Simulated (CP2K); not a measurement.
# BW (Cmcm) in CP2K: settings compared, part 2 of 2

CP2K 2026.2. Earlier steps stand in the parts before.

## (3) Band structure, PBEsol

bw_bands.inp

```
&GLOBAL
  PROJECT bw_bands
  RUN_TYPE ENERGY_FORCE
  PRINT_LEVEL LOW
&END GLOBAL
&FORCE_EVAL
  METHOD QS
  STRESS_TENSOR ANALYTICAL
  &DFT
    BASIS_SET_FILE_NAME BASIS_MOLOPT_UZH
    POTENTIAL_FILE_NAME POTENTIAL_UZH
    &MGRID
      CUTOFF 675
      REL_CUTOFF 60
      NGRIDS 5
    &END MGRID
    &QS
      METHOD GPW
      EPS_DEFAULT 1.0E-9
    &END QS
    &KPOINTS
      SCHEME MONKHORST-PACK 9 9 9
      GAMMA_CENTERED T
      SYMMETRY T
      SYMMETRY_BACKEND SPGLIB
    &END KPOINTS
    &SCF
      SCF_GUESS ATOMIC
      EPS_SCF 1.0E-6
      MAX_SCF 100
      ADDED_MOS 20
      CHOLESKY OFF
      EPS_EIGVAL 1.0E-7
      &DIAGONALIZATION ON
        ALGORITHM STANDARD
      &END DIAGONALIZATION
      &MIXING ON
        METHOD BROYDEN_MIXING
        ALPHA 0.4
        BETA 1.5
        NBUFFER 8
      &END MIXING
      &SMEAR ON
        METHOD FERMI_DIRAC
        ELECTRONIC_TEMPERATURE [K] 580.226
      &END SMEAR
    &END SCF
    &XC
      &XC_FUNCTIONAL
        &GGA_X_PBE_SOL
        &END GGA_X_PBE_SOL
        &GGA_C_PBE_SOL
        &END GGA_C_PBE_SOL
      &END XC_FUNCTIONAL
    &END XC
    &PRINT
      &KPOINTS ON
      &END KPOINTS
      &MULLIKEN ON
      &END MULLIKEN
      &MO ON
        ENERGIES T
        OCCUPATION_NUMBERS T
        &EACH
          QS_SCF 0
        &END EACH
        ADD_LAST NUMERIC
      &END MO
      &BAND_STRUCTURE
        FILE_NAME bands.bs
        ADDED_MOS 6
        &KPOINT_SET
          UNITS B_VECTOR
          NPOINTS 6
          SPECIAL_POINT GAMMA 0.00000000 0.00000000 0.00000000
          SPECIAL_POINT X 0.28473697 0.28473697 0.00000000
          SPECIAL_POINT S 0.00000000 0.50000000 0.00000000
          SPECIAL_POINT R 0.00000000 0.50000000 0.50000000
          SPECIAL_POINT A 0.28473697 0.28473697 0.50000000
          SPECIAL_POINT Z 0.00000000 0.00000000 0.50000000
          SPECIAL_POINT GAMMA 0.00000000 0.00000000 0.00000000
          SPECIAL_POINT Y -0.50000000 0.50000000 0.00000000
          SPECIAL_POINT X1 -0.28473697 0.71526303 0.00000000
          SPECIAL_POINT A1 -0.28473697 0.71526303 0.50000000
          SPECIAL_POINT T -0.50000000 0.50000000 0.50000000
          SPECIAL_POINT Y -0.50000000 0.50000000 0.00000000
        &END KPOINT_SET
        &KPOINT_SET
          UNITS B_VECTOR
          NPOINTS 6
          SPECIAL_POINT Z 0.00000000 0.00000000 0.50000000
          SPECIAL_POINT T -0.50000000 0.50000000 0.50000000
        &END KPOINT_SET
      &END BAND_STRUCTURE
    &END PRINT
  &END DFT
  &SUBSYS
    &CELL
      A 4.5261822966 0.0000000000 0.0000000000
      B -3.4218237857 2.9626758448 0.0000000000
      C 0.0000000000 0.0000000000 3.0951265000
      PERIODIC XYZ
    &END CELL
    &COORD
      SCALED
      W   0.1446147700 0.8553852300 0.2500000000
      W   0.8553852300 0.1446147700 0.7500000000
      B   0.4389781600 0.5610218400 0.2500000000
      B   0.5610218400 0.4389781600 0.7500000000
    &END COORD
    &KIND W
      BASIS_SET TZVP-MOLOPT-PBE-GTH-q14
      POTENTIAL GTH-PBE-q14
    &END KIND
    &KIND B
      BASIS_SET TZVP-MOLOPT-PBE-GTH-q3
      POTENTIAL GTH-PBE-q3
    &END KIND
    &PRINT
      &ATOMIC_COORDINATES ON
      &END ATOMIC_COORDINATES
      &CELL ON
      &END CELL
    &END PRINT
  &END SUBSYS
  &PRINT
    &FORCES ON
    &END FORCES
    &STRESS_TENSOR ON
    &END STRESS_TENSOR
  &END PRINT
&END FORCE_EVAL
```

Potentials or basis: POTENTIAL_UZH W GTH-PBE-q14, B GTH-PBE-q3; TZVP-MOLOPT-PBE-GTH basis.

Command:

```sh
> OMP_NUM_THREADS=1 cp2k.psmp -i bw_bands.inp -o bw_bands.out
```

bw_bands.out:

```text

 CP2K| version string:                                       CP2K version 2026.2
 CP2K| Input file name                                              bw_bands.inp

 GLOBAL| Force Environment number                                              1
 GLOBAL| Basis set file name                                    BASIS_MOLOPT_UZH
 GLOBAL| Potential file name                                       POTENTIAL_UZH
 GLOBAL| MM Potential file name                                     MM_POTENTIAL
 GLOBAL| Coordinate file name                                      __STD_INPUT__
 GLOBAL| Method name                                                        CP2K
 GLOBAL| Project name                                                   bw_bands
 GLOBAL| Run type                                                   ENERGY_FORCE
 GLOBAL| FFT library                                                       FFTW3
[... 6 lines left out ...]
 GLOBAL| Total number of message passing processes                             1
 GLOBAL| Number of threads for this process                                    1
 GLOBAL| CPU model name                                                  UNKNOWN

 CELL| Volume [angstrom^3]:                                            41.504442
 CELL| Vector a [angstrom]:       4.526     0.000     0.000   |a| =     4.526182
 CELL| Vector b [angstrom]:      -3.422     2.963     0.000   |b| =     4.526182
 CELL| Vector c [angstrom]:       0.000     0.000     3.095   |c| =     3.095127
 CELL| Angle (b,c), alpha [degree]:                                    90.000000
 CELL| Angle (a,c), beta  [degree]:                                    90.000000
 CELL| Angle (a,b), gamma [degree]:                                   139.113404
 CELL| Numerically orthorhombic:                                              NO
 CELL| Periodicity                                                           XYZ

 CELL_REF| Volume [angstrom^3]:                                        41.504442
 CELL_REF| Vector a [angstrom     4.526     0.000     0.000   |a| =     4.526182
 CELL_REF| Vector b [angstrom    -3.422     2.963     0.000   |b| =     4.526182
 CELL_REF| Vector c [angstrom     0.000     0.000     3.095   |c| =     3.095127
 CELL_REF| Angle (b,c), alpha [degree]:                                90.000000
 CELL_REF| Angle (a,c), beta  [degree]:                                90.000000
 CELL_REF| Angle (a,b), gamma [degree]:                               139.113404
 CELL_REF| Numerically orthorhombic:                                          NO
 CELL_REF| Periodicity                                                       XYZ
[... 10 lines left out ...]

  Total number of            - Atomic kinds:                                   2
                             - Atoms:                                          4
[... 746 lines left out ...]

 [... the levels of further k-points ...]

 !-----------------------------------------------------------------------------!
                     Mulliken Population Analysis

 #  Atom  Element  Kind  Atomic population                           Net charge
       1     W        1         14.563480                             -0.563480
       2     W        1         14.563480                             -0.563480
       3     B        2          2.436513                              0.563487
       4     B        2          2.436526                              0.563474
 # Total charge                             34.000000                  0.000000

 !-----------------------------------------------------------------------------!

 KPOINTS| Band Structure Calculation
 KPOINTS| Number of k-point sets                                               2
 KPOINTS| Number of added MOs/bands                                            6
 KPOINTS| Number of k-points in set    1                                      67
 KPOINTS| In units of b-vector [2pi/Bohr]
 KPOINTS| Special point     1       GAMMA     0.000000     0.000000     0.000000
 KPOINTS| Special point     2           X     0.284737     0.284737     0.000000
 KPOINTS| Special point     3           S     0.000000     0.500000     0.000000
 KPOINTS| Special point     4           R     0.000000     0.500000     0.500000
 KPOINTS| Special point     5           A     0.284737     0.284737     0.500000
 KPOINTS| Special point     6           Z     0.000000     0.000000     0.500000
 KPOINTS| Special point     7       GAMMA     0.000000     0.000000     0.000000
 KPOINTS| Special point     8           Y    -0.500000     0.500000     0.000000
 KPOINTS| Special point     9          X1    -0.284737     0.715263     0.000000
 KPOINTS| Special point    10          A1    -0.284737     0.715263     0.500000
 KPOINTS| Special point    11           T    -0.500000     0.500000     0.500000
 KPOINTS| Special point    12           Y    -0.500000     0.500000     0.000000
 KPOINTS| Number of k-points in set    2                                       7
 KPOINTS| In units of b-vector [2pi/Bohr]
 KPOINTS| Special point     1           Z     0.000000     0.000000     0.500000
 KPOINTS| Special point     2           T    -0.500000     0.500000     0.500000

 ENERGY| Total FORCE_EVAL ( QS ) energy [hartree]           -141.876757173266071

 FORCES| Atomic forces [hartree/bohr]
 FORCES|   Atom     x               y               z               |f|
 FORCES|      1  9.74676295E-04 -3.63753210E-04  1.03422982E-07   1.04034143E-03
 FORCES|      2 -9.74676934E-04  3.63754251E-04 -1.03575463E-07   1.04034239E-03
 FORCES|      3 -1.40601850E-03  5.24458549E-04 -1.36175531E-08   1.50064813E-03
 FORCES|      4  1.40601914E-03 -5.24459591E-04  1.37695060E-08   1.50064909E-03
 FORCES| Sum     1.69392278E-12 -6.04238881E-14 -5.28303963E-13
 FORCES| Total atomic force                                       1.77542404E-12

 STRESS| Analytical stress tensor [bar]
 STRESS|                        x                   y                   z
 STRESS|      x       -4.57688474487E+04   1.33082404541E+03  -1.14663632309E-01
 STRESS|      y        1.33082404541E+03  -4.26936353812E+04   1.30790542177E-01
 STRESS|      z       -1.14663632309E-01   1.30790542177E-01  -4.32360039377E+04
 STRESS| 1/3 Trace                                            -4.38994955892E+04
 STRESS| Determinant                                          -8.44082406533E+13

 STRESS| Eigenvectors and eigenvalues of the analytical stress tensor [bar]
 STRESS|                        1                   2                   3
 STRESS| Eigenvalues  -4.62647912635E+04  -4.32360039365E+04  -4.21976915676E+04
 STRESS|      x           0.937048337436     -0.000075123090      0.349199667332
 STRESS|      y          -0.349199671754     -0.000056815475      0.937048337077
 STRESS|      z           0.000050554022      0.999999995564      0.000079471804
```

What came out:

* Free energy: -3860.6629 eV
* Pressure: -4.4 GPa
* Largest force: 0.077 eV/Å
* Band gap on the k mesh: none (metal or under the smearing width)
* Mulliken charges: W -0.56; B +0.56 e

Forces on the atoms (eV/Å):
```
W    0.050 -0.019  0.000
W   -0.050  0.019  0.000
B   -0.072  0.027  0.000
B    0.072 -0.027  0.000
```

Levels at the corners of the path, in eV from the Fermi level:
```tsv
point	band 13	band 14	band 15	band 16	band 17	band 18	band 19	band 20	band 21	band 22
Γ	-4.76	-4.60	-2.87	-1.34	-0.79	-0.01	1.16	1.19	2.20	3.95
X	-5.36	-4.08	-2.56	-2.50	-1.58	-0.71	1.39	2.37	2.45	3.89
S	-5.38	-4.44	-3.14	-2.49	-0.67	-0.08	1.34	1.49	2.43	3.49
R	-5.25	-5.25	-3.21	-3.21	2.26	2.26	2.82	2.82	5.67	5.67
A	-5.11	-5.11	-3.04	-3.04	1.56	1.56	2.71	2.71	5.39	5.39
Z	-5.22	-5.22	-3.85	-3.85	2.19	2.19	2.44	2.44	3.33	3.33
Γ	-4.76	-4.60	-2.87	-1.34	-0.79	-0.01	1.16	1.19	2.20	3.95
Y	-4.79	-4.79	-3.69	-0.66	-0.23	0.81	0.81	2.03	2.14	3.45
X1	-5.36	-4.08	-2.56	-2.50	-1.58	-0.71	1.39	2.37	2.45	3.89
A1	-5.11	-5.11	-3.04	-3.04	1.56	1.56	2.71	2.71	5.39	5.39
T	-4.01	-4.01	-3.37	-3.37	-1.19	-1.19	-0.06	-0.06	2.56	2.56
Y	-4.79	-4.79	-3.69	-0.66	-0.23	0.81	0.81	2.03	2.14	3.45
Z	-5.22	-5.22	-3.85	-3.85	2.19	2.19	2.44	2.44	3.33	3.33
T	-4.01	-4.01	-3.37	-3.37	-1.19	-1.19	-0.06	-0.06	2.56	2.56
```

Caveat: Mulliken charges move with the basis; the potentials were made for another functional, which shifts forces and pressure; spin-orbit coupling is left out, which moves the levels of the heavy elements; the basis of atomic orbitals isn't converged, which shifts pressures, moduli and gaps.

## (4) Band structure, M06-L

Changes to bw_bands.inp since step 3:

```diff
@@ -49,6 +49,6 @@
       &XC_FUNCTIONAL
-        &GGA_X_PBE_SOL
-        &END GGA_X_PBE_SOL
-        &GGA_C_PBE_SOL
-        &END GGA_C_PBE_SOL
+        &MGGA_X_M06_L
+        &END MGGA_X_M06_L
+        &MGGA_C_M06_L
+        &END MGGA_C_M06_L
       &END XC_FUNCTIONAL
```

Command:

```sh
> OMP_NUM_THREADS=1 cp2k.psmp -i bw_bands.inp -o bw_bands.out
```

Results (log left out):

* Free energy: -3865.6682 eV
* Pressure: -3.9 GPa
* Largest force: 0.165 eV/Å
* Band gap on the k mesh: none (metal or under the smearing width)
* Mulliken charges: W +0.63; B -0.63 e

Forces on the atoms (eV/Å):
```
W   -0.005  0.002  0.000
W    0.005 -0.002  0.000
B   -0.155  0.058  0.000
B    0.155 -0.058  0.000
```

Stress tensor (GPa, compression positive):
```
-4.64  0.60  0.00
 0.60 -3.26  0.00
 0.00  0.00 -3.66
```

Levels at the corners of the path, in eV from the Fermi level:
```
point  band 14  band 15  band 16  band 17  band 18  band 19  band 20  band 21
    Γ    -4.78    -2.94    -1.37    -0.88     0.07     1.23     1.29     2.14
    X    -4.34    -2.62    -2.57    -1.59    -0.72     1.47     2.43     2.45
    S    -4.67    -3.19    -2.57    -0.67    -0.09     1.33     1.58     2.53
    R    -5.56    -3.39    -3.39     2.35     2.35     2.87     2.87     5.66
    A    -5.34    -3.27    -3.27     1.60     1.60     2.76     2.76     5.41
    Z    -5.41    -4.06    -4.06     2.23     2.23     2.51     2.51     3.41
    Γ    -4.78    -2.94    -1.37    -0.88     0.07     1.23     1.29     2.14
    Y    -5.02    -3.79    -0.59    -0.27     0.67     0.87     2.01     2.23
   X1    -4.34    -2.62    -2.57    -1.59    -0.72     1.47     2.43     2.45
   A1    -5.34    -3.27    -3.27     1.60     1.60     2.76     2.76     5.41
    T    -4.21    -3.43    -3.43    -1.20    -1.20    -0.09    -0.09     2.64
    Y    -5.02    -3.79    -0.59    -0.27     0.67     0.87     2.01     2.23
    Z    -5.41    -4.06    -4.06     2.23     2.23     2.51     2.51     3.41
    T    -4.21    -3.43    -3.43    -1.20    -1.20    -0.09    -0.09     2.64
```

Caveat: Mulliken charges move with the basis; the potentials were made for another functional, which shifts forces and pressure; spin-orbit coupling is left out, which moves the levels of the heavy elements; the basis of atomic orbitals isn't converged, which shifts pressures, moduli and gaps.

## (5) The runs side by side

```csv
level,gap on the mesh (eV),pressure (GPa),largest force (eV/Å)
LDA,none,-6.7,0.10
PBEsol,none,-4.4,0.08
M06-L,none,-3.9,0.17
```

Alike in all rows: task band structure; potentials or basis POTENTIAL_UZH W GTH-PBE-q14, B GTH-PBE-q3; TZVP-MOLOPT-PBE-GTH basis; no spin polarisation; cell as given; k mesh 9 × 9 × 9; smearing fermi-dirac 0.05 eV.

Caveats: the potentials were made for another functional, which shifts forces and pressure; spin-orbit coupling is left out, which moves the levels of the heavy elements; the basis of atomic orbitals isn't converged, which shifts pressures, moduli and gaps.

Absolute energies hang on the potentials; compare differences alone.
